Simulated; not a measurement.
**MoSe2: equation of state with PBE**

Crystal: MoSe2.

```xyz
6
Lattice="3.2880 0.0000 0.0000 -1.6440 2.8475 0.0000 0.0000 0.0000 12.9000" Properties=species:S:1:pos:R:3 pbc="T T T"
Mo    1.6440    0.9492    9.6750
Mo    0.0000    1.8983    3.2250
Se    1.6440    0.9492    4.8375
Se    0.0000    1.8983   11.2875
Se    1.6440    0.9492    1.6125
Se    0.0000    1.8983    8.0625
```

```yaml
Program: an electronic-structure code
Task: equation of state
Functional: PBE
Potentials_or_basis: built-in PAW accurate
Cutoff: 640 eV
Density_cutoff: 2560 eV
k_mesh: 9 × 9 × 2
Occupations: fermi-dirac, width 0.05 eV
Spin: no spin polarisation
```

- Equilibrium volume: 21.39 Å³/atom (rough: see the caveat)
- Bulk modulus at fixed shape and positions: 116 GPa (rough)

Energy against volume, from the lowest point:
| volume (Å³/atom) | energy (meV/atom) |
| --- | --- |
| 18.922 | 128.42 |
| 19.324 | 86.54 |
| 19.727 | 54.00 |
| 20.129 | 29.86 |
| 20.532 | 13.30 |
| 20.935 | 3.57 |
| 21.337 | 0.00 |

All runs of the series together: 120 s on 2 threads of Intel(R) Xeon(R) Platinum 8175M CPU @ 2.50GHz (Skylake/Cascade Lake), with other jobs on the host.

Caveat: the minimum lies near or beyond the end of the volumes run; the cell was scaled at fixed shape and fractional positions, which overstates the stiffness of a crystal with free parameters, most of all of layers and chains; this functional lacks dispersion, which binds the layers, so the pressure and a relaxed spacing across them are unreliable.
